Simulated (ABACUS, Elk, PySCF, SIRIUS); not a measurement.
The bulk modulus of Ir

**What was measured.** The bulk modulus of Ir (Iridium) (Fm-3m) is reported as 339 GPa (pmc:6586894, doi:10.1038/s41598-019-45401-x). The runs below try to reproduce it.

The structure is cubic, space group Fm-3m (No. 225). Conventional cell: a = 3.831 Å, b = 3.831 Å, c = 3.831 Å, α = 90.00°, β = 90.00°, γ = 90.00°. Around Ir (site symmetry m-3m) lie 12 Ir at 2.71 Å.

| rung | level | program and potentials | cutoff (eV) | k mesh | smearing | core time | chip | bulk modulus (GPa) | miss | notes |
| --- | --- | --- | --- | --- | --- | --- | --- | --- | --- | --- |
| GGA | PBE | ABACUS, PseudoDojo NC SR 0.4.1 PBE standard, plane waves | 925 | 12 × 12 × 12 | fermi-dirac 0.05 | - | AMD EPYC 7571 | 350.3 | +3.3 % | - |
| LDA | LDA | Elk, all-electron APW+lo, large basis | - | 12 × 12 × 12 | fermi-dirac 0.05 | - | Intel Xeon Platinum 8259CL Skylake/Cascade Lake | 405.6 | +19.6 % | - |
| GGA | AM05 | SIRIUS, all-electron FP-LAPW, apw+lo standard | - | 12 × 12 × 12 | fermi-dirac 0.05 | - | Intel Xeon Platinum 8259CL Skylake/Cascade Lake | 392.8 | +15.9 % | - |
| GGA | RPBE | SIRIUS, all-electron FP-LAPW, apw+lo standard | - | 12 × 12 × 12 | fermi-dirac 0.05 | - | Intel Xeon Platinum 8259CL Skylake/Cascade Lake | 331.7 | -2.2 % | - |
| LDA | LDA | SIRIUS, all-electron FP-LAPW, apw+lo standard | - | 12 × 12 × 12 | fermi-dirac 0.05 | - | Intel Xeon Platinum 8259CL Skylake/Cascade Lake | 405.5 | +19.6 % | - |
| GGA | WC | SIRIUS, all-electron FP-LAPW, apw+lo standard | - | 12 × 12 × 12 | fermi-dirac 0.05 | - | Intel Xeon Platinum 8259CL Skylake/Cascade Lake | 379.2 | +11.9 % | - |
| LDA | LDA | PySCF, DZVP-MOLOPT-SR/GTH-PBE (potentials made for PBE) | - | 4 × 4 × 4 | fermi-dirac 0.05 | 11 min | AMD EPYC 7R13 Zen 3 | 434.4 | +28.1 % | coarse mesh; atomic basis; potentials made for PBE |

Times are single runs on shared hosts, so they are rough; meshes, cutoffs and the tasks' sizes weigh on the time. Task: equation of state. All rows: no spin polarisation. Smearing widths are in eV. The cell comes from a database and isn't always the measured one. For a metal such meshes aren't converged. Meshes differ between rows, which moves values too. Meshes are those of the run's cell of 1 atom unless a note names another. Misses use the values as printed. Runs on faulty files, with rough fits or with known faults for this quantity aren't shown. No row holds spin-orbit coupling.

By rung: LDA 405.5 to 405.6; GGA 331.7 to 392.8; LDA on coarse meshes 434.4 (GPa). Measured: 339 GPa (pmc:6586894, doi:10.1038/s41598-019-45401-x). Closest, coarse meshes and atomic bases left aside, is RPBE (-2.2 %), and PBE misses by +3.3 % on plain settings. The runs are for a static lattice, while measurements hold temperature and zero-point motion.
